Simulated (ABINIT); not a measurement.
# TiAu (P-6m2) in ABINIT: a series of runs

The runs below take TiAu through optical spectrum, phonons, with PBEsol.

All numbers are computed with ABINIT 10.8.3 (patched build); they aren't measurements. Logs are shortened: lines on timing, memory, paths and dates and some standing lists are left out, and cuts for length are marked. The log counts tension as positive stress, the text compression.

### Step 1. The structure

Symmetry: P-6m2, No. 187, hexagonal system. Conventional cell: a = 2.986 Å, b = 2.986 Å, c = 4.554 Å, α = 90.00°, β = 90.00°, γ = 120.00°. Au (site symmetry -6m2) is surrounded by 6 Ti at 2.86 Å and 6 Au at 2.99 Å. Ti (site symmetry -6m2) has 6 Au at 2.86 Å and 6 Ti at 2.99 Å as nearest neighbours.

Measurements of this composition are mostly on another form, of space group No. 51.

### Step 2. Optical spectrum, PBEsol

Input file run.abi:

```
# Datasets
ndtset 3

# Pseudopotentials
pp_dirpath "./"
pseudos "Au.upf, Ti.upf"

# Structure
acell 5.6436215806 5.6436215805 8.6058467866
rprim
     1.0000000000     0.0000000000     0.0000000000
    -0.5000000000     0.8660254038     0.0000000000
     0.0000000000     0.0000000000     1.0000000000
ntypat 2
znucl 79 22
natom 2
typat 1 2
xred
            1/3            2/3            1/2
            0.0            0.0            0.0

# Plane-wave basis
ecut 38.0

# k points
ngkpt 16 16 10
nshiftk 1
shiftk 0.0 0.0 0.5
istwfk *1

# Exchange and correlation
ixc -116133

# Bands and occupations
occopt 4
tsmear 0.136 eV

# SCF cycle
nstep 80

# Output
iomode 3
prteig 0
prtebands 0

# Dataset 1: ground state
nband1 20
tolvrs1 1.0e-12
prtden1 1
prtwf1 0
kptopt1 1

# Dataset 2: empty bands at fixed density
iscf2 -3
getden2 1
nband2 28
nbdbuf2 4
tolwfr2 1.0e-12
nstep2 120
prtden2 0
kptopt2 1

# Dataset 3: wave functions and velocity matrix elements in the full zone
optdriver3 8
wfk_task3 "wfk_optics_fullbz"
getwfk3 2
nband3 24
kptopt3 1
prtevk3 1
inclvkb3 2
```

Input file optic.abi:

```
&FILES
 ddkfile_1 = 'runo_DS3_1_EVK.nc',
 ddkfile_2 = 'runo_DS3_2_EVK.nc',
 ddkfile_3 = 'runo_DS3_3_EVK.nc',
 wfkfile = 'runo_DS3_WFK.nc'
/
&PARAMETERS
 broadening = 0.001837,
 domega = 0.002,
 maxomega = 0.8,
 scissor = 0.000000,
 tolerance = 0.002
/
&COMPUTATIONS
 num_lin_comp = 2,
 lin_comp = 11,33,
 num_nonlin_comp = 0
/
```

Potentials or basis: PseudoDojo NC SR PBEsol v0.4.1 standard.

Started as:

```console
$ mpirun --bind-to none -np 4 abinit run.abi > log 2>&1
$ optic optic.abi > optic.log 2>&1
```

run.abo:

```text
.Version 10.8.3 of ABINIT
 DATASET    1 : space group P-6 m 2 (#187); Bravais hP (primitive hexag.)
================================================================================
 Values of the parameters that define the memory need for DATASET  1.
     intxc =       0    ionmov =       0      iscf =       7    lmnmax =       7
     lnmax =       7     mgfft =      48  mpssoang =       4    mqgrid =    3001
     natom =       2  nloc_mem =       1    nspden =       1   nspinor =       1
    nsppol =       1      nsym =      12    n1xccc =    2501    ntypat =       2
    occopt =       4   xclevel =       2
       mpw =        2676          nfft =       49152          nkpt =         150
================================================================================
================================================================================
[... 13 lines left out ...]
 DATASET    3 : space group P-6 m 2 (#187); Bravais hP (primitive hexag.)
================================================================================
 Values of the parameters that define the memory need for DATASET  3.
     intxc =       0    ionmov =       0      iscf =       7    lmnmax =       7
     lnmax =       7     mgfft =      48  mpssoang =       4    mqgrid =    3001
     natom =       2  nloc_mem =       1    nspden =       1   nspinor =       1
    nsppol =       1      nsym =      12    n1xccc =    2501    ntypat =       2
    occopt =       4   xclevel =       2
       mpw =        2676          nfft =       49152          nkpt =         150
================================================================================
================================================================================

--------------------------------------------------------------------------------
------------- Echo of variables that govern the present computation ------------
--------------------------------------------------------------------------------
 -outvars: echo values of preprocessed input variables --------
            acell      5.6436215806E+00  5.6436215805E+00  8.6058467866E+00 Bohr
              amu      1.96966540E+02  4.78800000E+01
             ecut      3.80000000E+01 Hartree
           getden1          0
           getden2          1
           getden3          0
           getwfk1          0
           getwfk2          0
           getwfk3          2
             iscf1          7
             iscf2         -3
             iscf3          7
              ixc     -116133
           jdtset        1    2    3
                       outvar_i_n : Printing only first  50 k-points.
         kptrlatt       16    0    0      0   16    0      0    0   10
          kptrlen      8.60584679E+01
            natom           2
            nband1         20
            nband2         28
            nband3         24
           nbdbuf1          0
           nbdbuf2          4
           nbdbuf3          0
           ndtset           3
            ngfft          32      32      48
             nkpt         150
            nstep1         80
            nstep2        120
            nstep3         80
             nsym          12
           ntypat           2
                       prtocc : prtvol=0, do not print more k-points.
                       prtocc : prtvol=0, do not print more k-points.
                       prtocc : prtvol=0, do not print more k-points.
           occopt           4
        optdriver1          0
        optdriver2          0
        optdriver3          8
           prtden1          1
           prtden2          0
           prtden3          1
        prtebands           0
           prteig           0
           prtevk1          0
           prtevk2          0
           prtevk3          1
            prtwf1          0
            prtwf2          1
            prtwf3          1
            rprim      1.0000000000E+00  0.0000000000E+00  0.0000000000E+00
                      -5.0000000000E-01  8.6602540380E-01  0.0000000000E+00
                       0.0000000000E+00  0.0000000000E+00  1.0000000000E+00
           shiftk      0.00000000E+00  0.00000000E+00  5.00000000E-01
          spgroup         187
           tolvrs1     1.00000000E-12
           tolvrs2     0.00000000E+00
           tolvrs3     0.00000000E+00
           tolwfr1     0.00000000E+00
           tolwfr2     1.00000000E-12
           tolwfr3     0.00000000E+00
           tsmear      4.99790782E-03 Hartree
            typat      1  2
         wfk_task1          0
         wfk_task2          0
         wfk_task3          7
                       outvars : Printing only first  50 k-points.
           xangst      1.7638903266E-11  1.7242426795E+00  2.2770089985E+00
                       0.0000000000E+00  0.0000000000E+00  0.0000000000E+00
            xcart      3.3332696335E-11  3.2583464388E+00  4.3029233933E+00
                       0.0000000000E+00  0.0000000000E+00  0.0000000000E+00
[... 214 lines left out ...]
  2.47E-13  4.39E-13  3.25E-13  7.64E-13  3.10E-13  3.12E-13  7.71E-13  4.25E-13
  1.02E-12  4.91E-13  2.14E-05  1.15E-04
 -3.4889E+00 -1.7010E+00 -1.6950E+00 -1.6950E+00 -1.6752E+00 -8.1009E-01
 -7.9635E-01 -7.9635E-01  9.5858E-02  1.9030E-01  2.4088E-01  2.4088E-01
  2.7608E-01  2.7608E-01  3.7518E-01  4.1522E-01  4.4303E-01  4.4303E-01
  4.9356E-01  4.9356E-01  6.5304E-01  9.2146E-01  1.0212E+00  1.0354E+00
  1.0354E+00  1.0462E+00  1.1469E+00  1.1472E+00
 prteigrs : prtvol=0 or 1, do not print more k-points.

--- !ResultsGS
iteration_state: {dtset: 2, }
comment   : Summary of ground state results
lattice_vectors:
- [  5.6436216,   0.0000000,   0.0000000, ]
- [ -2.8218108,   4.8875197,   0.0000000, ]
- [  0.0000000,   0.0000000,   8.6058468, ]
lattice_lengths: [   5.64362,    5.64362,    8.60585, ]
lattice_angles: [ 90.000,  90.000, 120.000, ] # degrees, (23, 13, 12)
lattice_volume:   2.3737775E+02
convergence: {deltae:  0.000E+00, res2:  0.000E+00, residm:  9.996E-13, diffor:  0.000E+00, }
etotal    :  -2.06734164E+02
entropy   :   0.00000000E+00
fermie    :   4.12811852E-01
cartesian_stress_tensor: null
pressure_GPa: null
xred      :
- [  3.3333E-01,   6.6667E-01,   5.0000E-01, Au]
- [  0.0000E+00,   0.0000E+00,   0.0000E+00, Ti]
cartesian_forces: null
force_length_stats: {min: null, max: null, mean: null, }
...

 Integrated electronic density in atomic spheres:
 ------------------------------------------------
 Atom  Sphere_radius  Integrated_density
    1        2.00000         15.54382747
    2        2.00000          9.47259652
================================================================================

 ----iterations are completed or convergence reached----

 Mean square residual over all n,k,spin=   45.318E-14; max=  99.957E-14
 reduced coordinates (array xred) for    2 atoms
       0.333333333333      0.666666666667      0.500000000000
       0.000000000000      0.000000000000      0.000000000000

 cartesian coordinates (angstrom) at end:
    1      0.00000000001764     1.72424267945143     2.27700899845102
    2      0.00000000000000     0.00000000000000     0.00000000000000
 length scales=  5.643621580600  5.643621580500  8.605846786600 bohr
              =  2.986475925388  2.986475925335  4.554017996902 angstroms
 Eigenvalues (hartree) for nkpt= 150  k points:
 kpt#   1, nband= 28, wtk=  0.00078, kpt=  0.0000  0.0000  0.0500 (reduced coord)
  -3.48886   -1.70103   -1.69500   -1.69500   -1.67519   -0.81009   -0.79635   -0.79635
   0.09586    0.19030    0.24088    0.24088    0.27608    0.27608    0.37518    0.41522
   0.44303    0.44303    0.49356    0.49356    0.65304    0.92146    1.02122    1.03538
   1.03538    1.04616    1.14690    1.14719
      occupation numbers for kpt#   1
   2.00000    2.00000    2.00000    2.00000    2.00000    2.00000    2.00000    2.00000
   2.00000    2.00000    2.00000    2.00000    2.00000    2.00000    2.00000    0.21332
   0.00000    0.00000    0.00000    0.00000    0.00000    0.00000    0.00000    0.00000
   0.00000    0.00000    0.00000    0.00000
 prteigrs : prtvol=0 or 1, do not print more k-points.

--- !EnergyTerms
iteration_state     : {dtset: 2, }
comment             : Components of total free energy in Hartree
kinetic             :  6.57662813919248E+01
hartree             :  4.19188058569777E+01
xc                  : -3.37255882985202E+01
Ewald energy        : -1.44195066731116E+02
psp_core            :  6.13639293363264E+00
local_psp           : -1.45498719194605E+02
non_local_psp       :  2.86383158133442E+00
internal            : -2.06734062460372E+02
'-kT*entropy'       : -1.01545524603790E-04
total_energy        : -2.06734164005896E+02
...

--- !EnergyTermsDC
iteration_state     : {dtset: 2, }
comment             : '"Double-counting" decomposition of free energy'
band_energy         : -2.12935697460812E+01
Ewald energy        : -1.44195066731116E+02
psp_core            :  6.13639293363264E+00
xc_dc               : -4.73818187505360E+01
internal            : -2.06734062294100E+02
'-kT*entropy'       : -1.01545524603790E-04
total_energy_dc     : -2.06734163839625E+02
...

================================================================================
== DATASET  3 ==================================================================

--- !DatasetInfo
iteration_state: {dtset: 3, }
dimensions: {natom: 2, nkpt: 150, mband: 24, nsppol: 1, nspinor: 1, nspden: 1, mpw: 2676, }
cutoff_energies: {ecut:  38.0, pawecutdg:  -1.0, }
electrons: {nelect:   3.10000000E+01, charge:   0.00000000E+00, occopt:   4.00000000E+00, tsmear:   4.99790782E-03, }
meta: {optdriver: 8, wfk_task: 7, }
...

 mkfilename : getwfk/=0, take file _WFK from output of DATASET   2.

--------------------------------------------------------------------------------

 Computation of velocity matrix elements (DDK)

 Parameters extracted from the Abinit header:
    ecut:     38.0
    nkpt:    2560
    mband:   28
    nsppol:  1
    nspinor: 1
    useylm:  0
    inclvkb: 2
    bmin: 1, bmax: 28
    Computing diagonal and off-diagonal matrix elements
    Between band index bmin: 1, bmax: 28

== END DATASET(S) ==============================================================
================================================================================

 -outvars: echo values of variables after computation  --------
            acell      5.6436215806E+00  5.6436215805E+00  8.6058467866E+00 Bohr
           etotal1    -2.0673416384E+02
           etotal2    -2.0673416384E+02
           etotal3     0.0000000000E+00
            fcart1    -0.0000000000E+00  8.2638395694E-29 -0.0000000000E+00
                      -0.0000000000E+00 -8.2638395694E-29 -0.0000000000E+00
            fcart3     0.0000000000E+00  0.0000000000E+00  0.0000000000E+00
                       0.0000000000E+00  0.0000000000E+00  0.0000000000E+00
            rprim      1.0000000000E+00  0.0000000000E+00  0.0000000000E+00
                      -5.0000000000E-01  8.6602540380E-01  0.0000000000E+00
                       0.0000000000E+00  0.0000000000E+00  1.0000000000E+00
           strten1     2.4189126647E-04  2.4189126646E-04  2.7242535750E-04
                       0.0000000000E+00  0.0000000000E+00 -2.6693459870E-13
           strten3     0.0000000000E+00  0.0000000000E+00  0.0000000000E+00
                       0.0000000000E+00  0.0000000000E+00  0.0000000000E+00
           xangst      1.7638903266E-11  1.7242426795E+00  2.2770089985E+00
                       0.0000000000E+00  0.0000000000E+00  0.0000000000E+00
             xred      3.3333333333E-01  6.6666666667E-01  5.0000000000E-01
                       0.0000000000E+00  0.0000000000E+00  0.0000000000E+00
 Calculation completed.
```

Run time: 3.7 min. Hardware: 4 MPI ranks of Arm Neoverse V1, shared host; peak memory 4.7 GiB.

Results:

| Property | Result |
| --- | --- |
| Free energy | -5625.5232 eV |
| Pressure | -7.4 GPa |

Dielectric function (mean over the directions given):
```tsv
energy (eV)	real part	imaginary part
0.33	77.59	9.31
0.76	46.64	51.63
1.31	-14.15	35.17
1.74	-7.14	24.63
2.29	-1.98	19.26
2.83	-0.49	13.06
3.27	1.40	9.63
3.81	0.27	12.62
4.25	0.97	12.64
4.79	-2.57	9.12
5.33	-3.37	6.48
5.77	-2.11	6.39
6.31	-1.53	5.88
6.75	-3.79	6.59
7.29	-3.24	4.14
7.84	-2.79	3.24
8.27	-2.22	2.15
8.82	-1.48	2.64
9.36	-1.17	1.69
9.80	-0.70	1.32
10.34	-0.82	1.53
10.78	-0.24	1.68
11.32	0.27	1.26
11.86	0.07	1.56
12.30	0.36	1.68
12.84	0.02	1.71
13.28	0.23	1.43
13.82	0.38	1.68
14.37	0.18	1.32
14.80	0.20	1.41
15.35	0.37	1.33
15.89	0.64	1.07
16.33	0.35	1.37
16.87	0.59	1.59
17.31	0.65	1.34
17.85	0.40	1.44
18.39	0.19	1.50
18.83	0.42	1.68
19.38	0.18	1.70
19.92	0.03	1.52
```

Caveat: the intraband (Drude) term is left out; spectra need much finer meshes, so this one isn't converged; independent-particle spectra lack excitons. Spin-orbit coupling is left out, which matters for the levels of Au.

### Step 3. Phonons, PBEsol

Input file run.abi:

```
# Datasets
ndtset 2

# Pseudopotentials
pp_dirpath "./"
pseudos "Au.upf, Ti.upf"

# Structure
acell 3*1.0 Angstrom
rprim
     2.9864759274     0.0000000000     0.0000000000
    -1.4932379637     2.5863640209     0.0000000000
     0.0000000000     0.0000000000     4.5540180000
ntypat 2
znucl 79 22
natom 2
typat 1 2
xred
            1/3            2/3            1/2
            0.0            0.0            0.0

# Plane-wave basis
ecut 38.0

# k points
ngkpt 12 12 8
nshiftk 1
shiftk 0.0 0.0 0.0

# Exchange and correlation
ixc -116133

# Bands and occupations
nband 24
occopt 3
tsmear 0.00367493

# SCF cycle
nstep 80

# Output
prteig 0
prtebands 0
prtwf 0
prtden 0
prtpot 0

# Dataset 1: ground state
kptopt1 1
tolvrs1 1.0e-15
prtwf1 1
tolwfr1 1.0e-14
nbdbuf1 4
nline1 6

# Dataset 2: response at q = 0 to atomic displacements
rfphon2 1
rfatpol2 1 2
rfdir2 1 1 1
getwfk2 1
kptopt2 2
nqpt2 1
qpt2 0.0 0.0 0.0
tolvrs2 1.0e-8
```

Input file mrgddb.in:

```
merged_DDB
TiAu
2
runo_DS1_DDB
runo_DS2_DDB
```

Input file anaddb.abi:

```
ddb_filepath "merged_DDB"
output_file "anaddb.abo"
outdata_prefix "ana"
asr 1
chneut 0
dipdip 0
dieflag 0
enunit 0
eivec 1
nph1l 1
qph1l 0.0 0.0 0.0 1.0
```

Potentials or basis: PseudoDojo NC SR PBEsol v0.4.1 standard.

Started as:

```console
$ mpirun --bind-to none -np 4 abinit run.abi > log 2>&1
$ mrgddb < mrgddb.in > mrgddb.log 2>&1
$ anaddb anaddb.abi > anaddb.log 2>&1
```

run.abo:

```text
.Version 10.8.3 of ABINIT
 DATASET    1 : space group P-6 m 2 (#187); Bravais hP (primitive hexag.)
================================================================================
 Values of the parameters that define the memory need for DATASET  1.
     intxc =       0    ionmov =       0      iscf =       7    lmnmax =       7
     lnmax =       7     mgfft =      48  mpssoang =       4    mqgrid =    3001
     natom =       2  nloc_mem =       1    nspden =       1   nspinor =       1
    nsppol =       1      nsym =      12    n1xccc =    2501    ntypat =       2
    occopt =       3   xclevel =       2
       mpw =        2676          nfft =       49152          nkpt =          95
================================================================================
================================================================================

 DATASET    2 : space group P-6 m 2 (#187); Bravais hP (primitive hexag.)
================================================================================
 Values of the parameters that define the memory need for DATASET  2 (RF).
[... 506 lines left out ...]

 -outvars: echo values of variables after computation  --------
            acell      1.8897261259E+00  1.8897261259E+00  1.8897261259E+00 Bohr
           etotal1    -2.0673623350E+02
           etotal2     3.7525837514E+00
            fcart1    -2.3855649984E-29  1.3773065940E-29 -0.0000000000E+00
                       2.3855649984E-29 -1.3773065940E-29 -0.0000000000E+00
            fcart2     0.0000000000E+00  0.0000000000E+00  0.0000000000E+00
                       0.0000000000E+00  0.0000000000E+00  0.0000000000E+00
            rprim      2.9864759274E+00  0.0000000000E+00  0.0000000000E+00
                      -1.4932379637E+00  2.5863640209E+00  0.0000000000E+00
                       0.0000000000E+00  0.0000000000E+00  4.5540180000E+00
           strten1     2.3947782952E-04  2.3947782990E-04  2.6347338436E-04
                       0.0000000000E+00  0.0000000000E+00  0.0000000000E+00
           strten2     0.0000000000E+00  0.0000000000E+00  0.0000000000E+00
                       0.0000000000E+00  0.0000000000E+00  0.0000000000E+00
           xangst     -4.6146114964E-17  1.7242426806E+00  2.2770090000E+00
                       0.0000000000E+00  0.0000000000E+00  0.0000000000E+00
             xred      3.3333333333E-01  6.6666666667E-01  5.0000000000E-01
                       0.0000000000E+00  0.0000000000E+00  0.0000000000E+00
 Calculation completed.
```

anaddb.abo:

```text
.Version 10.8.3 of ANADDB
================================================================================

 -outvars_anaddb: echo values of input variables ----------------------

[... 84 lines left out ...]
       degenerate with vibration modes #   2 to    3
  3.0 -1.0 -2.0  1.0 -0.0 -1.0  1.0  1.0 -0.0 -1.0 -2.0  1.0
 Symmetry characters of vibration mode #   4
        degenerate with vibration mode #   5
  2.0  0.0 -1.0  0.0 -1.0 -0.0  2.0  0.0 -1.0  0.0 -1.0 -0.0
 Symmetry characters of vibration mode #   6
  1.0 -1.0 -1.0  1.0  1.0 -1.0 -1.0  1.0  1.0 -1.0 -1.0  1.0

================================================================================

 anaddb : the run completed successfully.
```

It took 15 min on 4 MPI ranks of Intel Xeon Platinum 8259CL at 2.50GHz (Skylake/Cascade Lake), shared host; peak memory 1.4 GiB.

Results:

```yaml
Free_energy: -5625.5795 eV
Pressure: -7.3 GPa
Band_gap_on_the_k_mesh: none (metal or under the smearing width)
Highest_phonon_frequency_at_Γ: 186 cm⁻¹
```

Phonon frequencies in cm⁻¹ (negative: imaginary):
| q point | frequencies |
| --- | --- |
| (0.000, 0.000, 0.000) | 0 0 0 120 120 186 |

Caveat: the cell is more than 3 GPa from zero pressure, which shifts response properties. The run has no spin-orbit coupling, so splittings on Au are missing.
